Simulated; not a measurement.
## Energy ranking of Nb2AlC structures

All numbers below come from an electronic-structure code, DFT PBE, scalar-relativistic, plane waves, PAW. Settings: cutoff 420 eV, Γ-centred meshes no coarser than 0.19 Å⁻¹ for metals and 0.3 Å⁻¹ for insulators (2π included), Gaussian smearing.

These are static lattice energies at zero pressure. Only the structures computed here compete, so a lower one can exist. For metals, differences of a few meV/atom aren't resolved. No run is spin-polarised.

| # | started from | space group | atoms | V (Å³/atom) | ΔE (meV/atom) | gap on mesh (eV) |
| --- | --- | --- | --- | --- | --- | --- |
| 1 | database cell | P6_3/mmc (No. 194) | 8 | 14.7 | 0 | 0.00 |
| 2 | sites of a reported LiVS2 cell | P-3m1 (No. 164) | 4 | 14.9 | 133 | 0.00 |

The lowest structure: Space group P6_3/mmc (No. 194), hexagonal, a = 3.117 Å, c = 13.944 Å. Al is coordinated by 6 Nb at 2.88 Å and 6 Al at 3.12 Å; around Nb lie 3 C at 2.19 Å; C has 6 Nb at 2.19 Å. Its energy against the elements is -0.54 eV/atom. Formation energies are uncorrected and refer to the lowest elemental structures computed at the same level.

```
Al Nb C
1.0
     3.11730    0.00000    0.00000
    -1.55865    2.69966    0.00000
     0.00000    0.00000   13.94400
Al Nb C
2 4 2
Direct
  0.33333 0.66667 0.75000
  0.66667 0.33333 0.25000
  0.33333 0.66667 0.08899
  0.66667 0.33333 0.58899
  0.66667 0.33333 0.91101
  0.33333 0.66667 0.41101
  0.00000 0.00000 0.00000
  0.00000 0.00000 0.50000
```

The second: Space group P-3m1 (No. 164), trigonal, a = 3.087 Å, c = 7.197 Å. Al has 6 Nb at 2.95 Å, 6 Al at 3.09 Å and 2 C at 3.60 Å (next Nb at 4.27 Å); Nb has 3 C at 2.18 Å; around C lie 6 Nb at 2.18 Å.

Timing: 8 of the runs behind this needed 1.9 s to 1.9 min of wall time each (median 19 s), on 1 to 4 threads of Arm Neoverse V2 (where recorded). Launch command of the longest: `dft run input.yaml --threads 1 --pin off --max-ram 2560MiB --backend cpu --events-out ev --progress --plain --runs-dir out`. Some hosts were shared with other jobs. The program was a development build.
